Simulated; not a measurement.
## Is this Ca3GeN structure a true minimum?

It was relaxed at this level from a cell as deposited in COD.

These are results of DFT PBE, scalar-relativistic, plane waves, PAW, not measurements. Plane waves to 420 eV, a k mesh through Γ of 8×8×8 on the computed 5-atom cell and Gaussian smearing (0.10 eV); no spin polarisation.

The cell below (5 atoms, space group Pm-3m (No. 221)) is relaxed within its symmetry.

```
CELL_PARAMETERS angstrom
4.81737 0.00000 0.00000
0.00000 4.81737 0.00000
0.00000 0.00000 4.81737
ATOMIC_POSITIONS crystal
Ca 0.00000 0.50000 0.50000
Ca 0.50000 0.00000 0.50000
Ca 0.50000 0.50000 0.00000
Ge 0.00000 0.00000 0.00000
N 0.50000 0.50000 0.50000
```

For the test a repeat of it with 10 atoms (edges 4.82, 4.82, 9.63 Å) was strained at random (σ = 1.5 % a component), the atoms were moved at random (σ = 0.15 Å), and all was relaxed again on a coarse 4×4×2 mesh (in the run’s order of axes) with 0.20 eV smearing, with no symmetry imposed.

The cell is a metal run without spin; a magnetic state may lie lower.

Problem. Is the structure stable against such a distortion?

Solution. It returns, within 1 meV/atom of the unmoved cell on that mesh and with the same symmetry when read at 0.1 Å (Cc at 0.01 Å, so small strains and shifts remain). No instability shows in this cell; modes of other wave vectors, which need another repeat, aren't tested.

Wall-clock times, where recorded: PBE single point (10 atoms), 4.2 s; PBE cell relaxation (2 runs, 5 to 10 atoms), 11 to 43 s each. They ran on one thread of AMD EPYC 9R45 (Zen 5). Launch command: `dft run input.yaml --threads 1 --pin off --max-ram 2560MiB --backend cpu --events-out ev --progress --plain --runs-dir out`. This isn't a like-for-like benchmark. The hosts were shared with other jobs. The program was a development build.
